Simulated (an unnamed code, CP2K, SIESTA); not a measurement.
**Mo2C: 3 runs at one level of theory**

```
Mo C
1.0
     3.05605    0.00000    0.00000
    -1.52802    2.64662    0.00000
     0.00000    0.00000    4.63896
Mo C
2 1
Direct
  0.66667 0.33333 0.75023
  0.33333 0.66667 0.24977
  0.00000 0.00000 0.50000
```

The cell comes from a database or a generator and needn't be the stable form of this composition.

Alike in all runs: task band structure; functional LDA; k mesh 10 × 10 × 6; occupations fermi-dirac, width 0.05 eV; no spin polarisation; no spin-orbit coupling. LDA stands for any of its common fits. Pressure is positive in compression and, in plane waves, holds the error of the finite cutoff.

```csv
program and potentials,plane-wave cutoff (eV),notes,pressure (GPa),largest force (eV/Å)
"SIESTA, files PseudoDojo sr-lda-0.4.1-standard, DZP (energy shift 0.003 Ry; two zetas on semicore shells)",-,atomic basis,-6.55,0.235
"CP2K, GTH_POTENTIALS Mo GTH-PADE-q14, C GTH-PADE-q4; TZVP-MOLOPT-PBE-GTH basis",-,atomic basis,-8.62,0.033
"unnamed code, all-electron LAPW, scalar-relativistic",-,-,-10.54,0.226
```

Force on atom 1 (Mo), eV/Å:

| program and potentials | x | y | z |
| --- | --- | --- | --- |
| SIESTA, files PseudoDojo sr-lda-0.4.1-standard, DZP (energy shift 0.003 Ry; two zetas on semicore shells) | 0.000 | 0.000 | 0.235 |
| CP2K, GTH_POTENTIALS Mo GTH-PADE-q14, C GTH-PADE-q4; TZVP-MOLOPT-PBE-GTH basis | 0.000 | 0.000 | 0.033 |
| unnamed code, all-electron LAPW, scalar-relativistic | 0.000 | 0.000 | -0.226 |

The pressure spans -10.54 (unnamed code, all-electron LAPW, scalar-relativistic) to -6.55 GPa (SIESTA, files PseudoDojo sr-lda-0.4.1-standard, DZP (energy shift 0.003 Ry; two zetas on semicore shells)), with all-electron results at -10.54. Rows in atomic bases carry the error of their basis and grid, which can be large.

Differences between rows come from potentials, basis sets and numerical settings, since the functional is the same but for its coding. Runs on potential files found faulty are left out.

Wall-clock times with 3 atoms in the input: LDA band structure in the unnamed code, 18 s on 2 threads of Arm Neoverse V2. The times give a sense of scale. The hosts were shared, so the times are rough. The unnamed code was a development build.
